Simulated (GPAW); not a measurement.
# MoSeS in GPAW: dielectric tensor with LDA

Aim: the dielectric tensor of MoSeS with LDA.

Everything below comes from runs of GPAW 26.7.0. Logs are shortened: lines on timing, memory, paths and dates and some standing lists are left out, and cuts for length are marked. The log counts tension as positive stress, the text compression.

### Step 1. Starting point

The cell holds a slab with vacuum, 6 atoms: a = 3.250 Å, b = 3.250 Å, c = 22.182 Å, α = 90.00°, β = 90.00°, γ = 120.00°.

### Step 2. Dielectric tensor, LDA

run.py reads:

```python
import numpy as np
from ase import Atoms
from ase.dft.bandgap import bandgap
from ase.io import write
from gpaw import GPAW, PW
from gpaw.response.df import DielectricFunction

atoms = Atoms(['Mo', 'Mo', 'Se', 'Se', 'S', 'S'],
              cell=[[3.2498074647, 0.0, 0.0],
                    [-1.6249037323, 2.8144158218, 0.0],
                    [0.0, 0.0, 22.1820353282]],
              scaled_positions=[[0.6666666667, 0.3333333333, 0.4502804],
                                [0.3333333333, 0.6666666667, 0.15159088],
                                [0.3333333333, 0.6666666667, 0.3745676],
                                [0.3333333333, 0.6666666667, 0.52593652],
                                [0.6666666667, 0.3333333333, 0.22068462],
                                [0.6666666667, 0.3333333333, 0.08254398]],
              pbc=True)

calc = GPAW(mode=PW(450),
            xc='LDA',
            kpts={'size': (8, 8, 1), 'gamma': True},
            occupations={'name': 'fermi-dirac', 'width': 0.001},
            nbands=46,
            convergence={'density': 1e-06},
            maxiter=150,
            txt='gpaw.txt')
atoms.calc = calc
energy = atoms.get_potential_energy()
calc.write('gs.gpw')
write('result.traj', atoms)
print(f'Energy: {energy:.6f} eV')
print('Fermi level:', round(calc.get_fermi_level(), 4), 'eV')
print(f'Gap: {bandgap(calc)[0]:.4f} eV, direct: {bandgap(calc, direct=True)[0]:.4f} eV')

for size in [(11, 11, 2), (15, 15, 2)]:
    name = 'x'.join(str(n) for n in size)
    dense = calc.fixed_density(kpts={'size': size, 'gamma': True},
                               nbands=80, convergence={'bands': 74, 'eigenstates': 1e-7},
                               update_fermi_level=True, txt=f'dense-{name}.txt')
    dense.write(f'{name}.gpw', mode='all')
    df = DielectricFunction(f'{name}.gpw', frequencies=np.array([0.0]), hilbert=False, eta=0.001,
                            ecut=80, nbands=74, intraband=False, txt=f'df-{name}.txt')
    for xc in ['RPA', 'ALDA_X', 'LR0.2']:
        for direction in ['x', 'y', 'z', [0, 1, 1], [1, 0, 1], [1, 1, 0]]:
            e0, e = df.get_macroscopic_dielectric_constant(xc=xc, direction=direction)
            print(f'{name} {xc} {direction}: {e0:.4f} without, {e:.4f} with local fields')
```

Potentials or basis: the program's PAW data sets (release 1.2.1) made for this functional, pw.

Run with:

```sh
> OMP_NUM_THREADS=1 python run.py
```

gpaw.txt:

```text
__  _  _
 | _ |_)|_||  |
 |__||  | ||/\| - 26.7.0

Input parameters:
  mode=PW(ecut=450.00000000000006),
  convergence={'density': 1e-06},
  kpts=MonkhorstPack(size=(8, 8, 1), gamma=True),
  maxiter=150,
  nbands=46,
  occupations=Occupations(name='fermi-dirac', width=0.001),
  xc=XC(name='LDA')

Diagonalizing LCAO Hamiltonian
Converting LCAO to pw mode

        Se

           Mo

        Se

           S
        Mo

           S

Atoms  # Å, Bohr magnetons
|   | symbol |         x |        y |         z |    initial magnetic moments |
|---|--------|-----------|----------|-----------|-----------------------------|
| 0 |     Mo |  1.624904 | 0.938139 |  9.988136 | ( 0.0000,  0.0000,  0.0000) |
| 1 |     Mo | -0.000000 | 1.876277 |  3.362594 | ( 0.0000,  0.0000,  0.0000) |
| 2 |     Se | -0.000000 | 1.876277 |  8.308672 | ( 0.0000,  0.0000,  0.0000) |
| 3 |     Se | -0.000000 | 1.876277 | 11.666342 | ( 0.0000,  0.0000,  0.0000) |
| 4 |      S |  1.624904 | 0.938139 |  4.895234 | ( 0.0000,  0.0000,  0.0000) |
| 5 |      S |  1.624904 | 0.938139 |  1.830993 | ( 0.0000,  0.0000,  0.0000) |

Unit cell  # Å
| periodic |         x |        y |         z |   lengths |     angles |
|----------|-----------|----------|-----------|-----------|------------|
|      yes |  3.249807 | 0.000000 |  0.000000 |  3.249807 |  90.000000 |
|      yes | -1.624904 | 2.814416 |  0.000000 |  3.249807 |  90.000000 |
|      yes |  0.000000 | 0.000000 | 22.182035 | 22.182035 | 120.000000 |

Number of symmetries: 6
Symmetry operations  # r_c * U_cc + t_c -> r_c
|   | kind |            matrix            |
|---|------|------------------------------|
| 0 |  σ   |  1, 1, 0,  0,-1, 0,  0, 0, 1 |
| 1 |  E   |  1, 0, 0,  0, 1, 0,  0, 0, 1 |
| 2 |  C3  |  0, 1, 0, -1,-1, 0,  0, 0, 1 |
| 3 |  σ   |  0,-1, 0, -1, 0, 0,  0, 0, 1 |
| 4 |  σ   | -1, 0, 0,  1, 1, 0,  0, 0, 1 |
| 5 |  C3  | -1,-1, 0,  1, 0, 0,  0, 0, 1 |

BZ-sampling:
  Number of BZ points: 64
  Number of IBZ points: 10

  Monkhorst-Pack size: [8, 8, 1]
  Monkhorst-Pack shift: [0.0625, 0.0625, 0.0]

K-points  # in reciprocal-cell coordinates
|   |                                coordinates |     weight |
|---|--------------------------------------------|------------|
| 0 | (  0.00000000,   0.00000000,   0.00000000) | 0.01562500 |
| 1 | (  0.12500000,   0.00000000,   0.00000000) | 0.09375000 |
| 2 | (  0.25000000,  -0.12500000,   0.00000000) | 0.09375000 |
| 3 | (  0.25000000,   0.00000000,   0.00000000) | 0.09375000 |
| 4 | (  0.37500000,  -0.12500000,   0.00000000) | 0.18750000 |
| 5 | (  0.37500000,   0.00000000,   0.00000000) | 0.09375000 |
| 6 | (  0.37500000,   0.37500000,   0.00000000) | 0.09375000 |
| 7 | (  0.50000000,   0.25000000,   0.00000000) | 0.09375000 |
| 8 | (  0.50000000,   0.37500000,   0.00000000) | 0.18750000 |
| 9 | (  0.50000000,   0.50000000,   0.00000000) | 0.04687500 |

Plane wave coefficients: 4431
Cutoff: 450.00000000000006 eV

Spin-components: 1 (collinear spins)
Bands:           46
Projectors:      32
Spin-degeneracy: 2
Datatype:        complex128

Parallelization:
  kpt:    1
  domain: 1
  band:   1

Density:
  Valence electrons: 52.0
  Components: 1
  Grid points: [ 16  16 112]
  Charge: 0.0  # |e|

Potential:
  Grid points: [ 16  16 112]

species:
  Mo:
    name:    Molybdenum
    Z:       42.0
    valence: 14
    core:    28
    charge:  0.0  # [|e|]
    compensation charges:
      type: gauss
      rc: 0.38  # [Å]
      lmax: 2
    cutoffs:
      filter: 2.16  # [Å]
      core: 1.42  # [Å]
    projectors
    | kind |    occ | energy [eV] | rcut [Å] |
    |------|--------|-------------|----------|
    |   4s |  2.000 |     -64.384 |    1.238 |
    |   5s |  1.000 |      -4.319 |    1.238 |
    |   4p |  6.000 |     -38.595 |    1.296 |
    |   5p |  0.000 |      -1.161 |    1.296 |
    |   4d |  5.000 |      -3.933 |    1.296 |
    |    d |        |      23.278 |    1.296 |

    Using partial waves for Mo as LCAO basis

  Se:
    name:    Selenium
    Z:       34.0
    valence: 6
    core:    28
    charge:  0.0  # [|e|]
    compensation charges:
      type: gauss
      rc: 0.27  # [Å]
      lmax: 2
    cutoffs:
      filter: 1.77  # [Å]
      core: 2.67  # [Å]
    projectors
    | kind |    occ | energy [eV] | rcut [Å] |
    |------|--------|-------------|----------|
    |   4s |  2.000 |     -17.472 |    0.847 |
    |   4p |  4.000 |      -6.656 |    1.005 |
    |    s |        |       9.739 |    0.847 |
    |    p |        |      20.555 |    1.005 |
    |    d |        |       0.000 |    0.847 |

    Using partial waves for Se as LCAO basis

  S:
    name:    Sulfur
    Z:       16.0
    valence: 6
    core:    10
    charge:  0.0  # [|e|]
    compensation charges:
      type: gauss
      rc: 0.24  # [Å]
      lmax: 2
    cutoffs:
      filter: 1.77  # [Å]
      core: 1.66  # [Å]
    projectors
    | kind |    occ | energy [eV] | rcut [Å] |
    |------|--------|-------------|----------|
    |   3s |  2.000 |     -17.278 |    0.974 |
    |   3p |  4.000 |      -7.106 |    0.979 |
    |    s |        |       9.933 |    0.974 |
    |    p |        |      20.105 |    0.979 |
    |    d |        |       0.000 |    0.900 |

    Using partial waves for S as LCAO basis

Reference energy: -373723.141243  # eV

eigensolver:
  PPCG
  Converge bands: occupied
  niter=2

density mixing:
  MSR1-Mixer
  Pratt-step length: 0.05
  Maximum mixing coefficient: 0.75
  Old densities: 10
  SVD Regularization: 0.005
  Good broyden scale: 1.0
  Trust region scale: 1.0
  Backstep threshold: 4.0
  History deletion threshold: 6.0
  Fourier metric: weight=20.0, sigma=0.015

occupation numbers:
  Fermi-Dirac:
    width: 0.0010  # eV

poisson solver:
  ecut: 3600.0000000000005  # eV

xc functional:
  name: None

convergence criteria:
- Maximum integral of absolute [dens]ity change: 1e-06 electrons / valence electron
- Maximum [total energy] change in last 3 cyles: 0.0005 eV / valence electron
- Maximum integral of absolute [eigenst]ate change: 4e-08 eV^2 / valence electron
maximum number of iterations: 150

SCF iterations
|iter     | |      energy | eigst |  dens |
|---------|-|-------------|-------|-------|
|iter:   1| |  -50.265318 | +0.41 |       |
|iter:   2| |  -49.502181 | -1.24 | -1.01 |
|iter:   3| |  -47.792279 | -1.21 | -1.08 |
|iter:   4| |  -47.652837 | -1.73 | -1.43 |
|iter:   5| |  -47.571772 | -2.45 | -1.67 |
|iter:   6| |  -47.637159 | -2.56 | -1.86 |
|iter:   7| |  -47.553157 | -2.77 | -1.86 |
|iter:   8| |  -47.547436 | -3.50 | -2.29 |
|iter:   9| |  -47.547559c| -4.74 | -3.06 |
|iter:  10| |  -47.547323c| -5.22 | -3.13 |
|iter:  11| |  -47.547319c| -6.21 | -3.66 |
|iter:  12| |  -47.547319c| -7.04 | -4.41 |
|iter:  13| |  -47.547319c| -7.59c| -4.93 |
|iter:  14| |  -47.547319c| -7.94c| -5.56 |
|iter:  15| |  -47.547319c| -8.22c| -5.92 |
|iter:  16| |  -47.547319c| -8.43c| -6.24c|

Converged in 16 steps
Energy contributions relative to reference atoms: (reference = -373723.141243)

Energy contributions:
  Kinetic:          -2.309592
  Coulomb:          -9.732158
  Zero:             -0.458660
  External:          0.000000
  Xc:              -35.046910
  Entropy:          -0.000000
  Spinorbit:         0.000000
  ----------------------------
  Free energy:     -47.547319
  Extrapolated:    -47.547319

dipole moment: (-1.042724, 0.602047, -0.559830)  # |e|*Ang

Fermi level: 2.504
Eigenvalues  # (at kpt = [0.000, 0.000, 0.000])
| band index |      eig [eV] | occ [0-2] |
|------------|---------------|-----------|
|          0 |       -59.517 |     2.000 |
|        ... |               |           |
|         18 |        -0.359 |     2.000 |
|         19 |        -0.125 |     2.000 |
|         20 |        -0.125 |     2.000 |
|         21 |         0.263 |     2.000 |
|         22 |         0.894 |     2.000 |
|         23 |         0.894 |     2.000 |
|         24 |         1.356 |     2.000 |
|         25 |         1.850 |     2.000 |
|         26 |         3.896 |     0.000 |
|         27 |         3.896 |     0.000 |
|         28 |         4.227 |     0.000 |
|         29 |         4.227 |     0.000 |
|         30 |         4.947 |     0.000 |
|         31 |         4.947 |     0.000 |
|         32 |         5.170 |     0.000 |
|         33 |         5.170 |     0.000 |
|        ... |               |           |
|         45 |        12.974 |     0.000 |

Gap: 0.982 eV
Transition (v -> c):
  (s=0, k=0, n=25, [0.00, 0.00, 0.00]) -> (s=0, k=6, n=26, [0.38, 0.38, 0.00])
Direct/indirect transitions are different
Direct gap: 1.003 eV
Transition at: (s=0, k=6, n=25, [0.38, 0.38, 0.00])
# Writing to gs.gpw (mode='')
```

Run time: 19 min. Hardware: 1 thread of Intel Xeon Platinum 8375C at 2.90GHz (Ice Lake), shared host; peak memory 3.5 GiB.

What came out:

- Free energy: -47.5473 eV
- Band gap on the k mesh: 0.98 eV, indirect (least direct gap 1.00 eV)
- Electronic dielectric tensor (diagonal): 8.70, 8.70, 1.86

Electronic dielectric tensor:
```
8.70 0.00 0.00
0.00 8.70 0.00
0.00 0.00 1.86
```

Caveat: the long-wavelength limit can be off by several per cent where d states take part.
